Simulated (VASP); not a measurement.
TbO2:

```xyz
3
Lattice="0.0000 2.6065 2.6065 2.6065 0.0000 2.6065 2.6065 2.6065 0.0000" Properties=species:S:1:pos:R:3 pbc="T T T"
O     1.3033    1.3033    1.3033
O     3.9097    3.9097    3.9097
Tb    0.0000    0.0000    0.0000
```

Base run:

```yaml
Program: VASP 6.6.1
Functional: r2SCAN
Potentials_or_basis: VASP PAW PBE potentials, release 64 (O, Tb)
Cutoff: 520 eV
k_mesh: 7 × 7 × 7
Occupations: gaussian, width 0.03 eV
Spin: collinear spin, typed start
Starting_moments: "[0.0, 0.0, 7.0] μB"
Fixed_moment: 7 μB
```

Its results: pressure 7.6 GPa; site moments O +0.25; Tb +6.26 μB.

Task: The run is repeated on the same cell with these changes: fixed moment from 7 μB to 3 μB; moments at the start from [0.0, 0.0, 7.0] to [0.0, 0.0, 3.0]. What comes out?

Result: Pressure 17.6 GPa; site moments O -0.41; Tb +3.82 μB.

Caveats: the magnetic or orbital state may not be the lowest; the PAW data sets were made with another functional, which shifts forces and pressure a little; the total moment is fixed, so each spin has its own Fermi level.

Time and hardware: of two timed runs behind this (r2SCAN single point; inputs of 3 atoms), the shorter took 3.6 min of wall time and the longer 6.1 min, on one MPI rank of Intel Xeon 6975P-C (Granite Rapids). Launch command: `mpirun -np 1 vasp_std > vasp.out`. The hosts were shared with other jobs, which can slow a run.
